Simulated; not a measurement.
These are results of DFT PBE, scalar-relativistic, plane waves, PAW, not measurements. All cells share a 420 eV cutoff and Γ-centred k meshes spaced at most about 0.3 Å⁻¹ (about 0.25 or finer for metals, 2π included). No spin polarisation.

Temperature and zero-point effects are left out.

Question: Order these relaxed structures of RhPb by energy, lowest first, with the energy over the lowest of them.
A.

```
CELL_PARAMETERS angstrom
0.00000 3.43131 3.43131
3.43131 0.00000 3.43131
3.43131 3.43131 0.00000
ATOMIC_POSITIONS crystal
Rh 0.50000 0.50000 0.50000
Rh 0.75000 0.75000 0.75000
Pb 0.00000 0.00000 0.00000
Pb 0.25000 0.25000 0.25000
```

B.

```
CELL_PARAMETERS angstrom
5.75290 0.00000 0.00000
-2.87645 4.98216 0.00000
0.00000 0.00000 4.51454
ATOMIC_POSITIONS crystal
Rh 0.50000 0.00000 0.00000
Rh 0.50000 0.50000 0.00000
Rh 0.00000 0.50000 0.00000
Pb 0.33333 0.66667 0.50000
Pb 0.66667 0.33333 0.50000
Pb 0.00000 0.00000 0.00000
```

C.

```
CELL_PARAMETERS angstrom
3.41018 0.00000 0.00000
-1.70509 2.95330 0.00000
0.00000 0.00000 4.01870
ATOMIC_POSITIONS crystal
Rh 0.00000 0.00000 0.00000
Pb 0.33333 0.66667 0.50000
```

Answer: B (0 meV/atom), C (199 meV/atom), A (428 meV/atom). Forms: B CoSn type, P6/mmm; C tungsten carbide type, P-6m2; A NaTl (B32) type, Fd-3m. Counting all near atoms (those within 1.25 times the shortest distance at each site; a plus sign parts nearer from farther groups; a slash parts the counts of unlike sites): B has Rh 10, Pb 6/6+3; C has Rh 6+6, Pb 6+6; A has Rh 8+6, Pb 8+6. Origin: A and C, invented; B, reached from a cell as deposited in COD, among other starts.

These runs have no spin–orbit coupling, which can matter for Pb. Cells relaxed within their symmetry can be saddle points. Some types were kept out of the candidates beforehand, so the set may lack a known form.
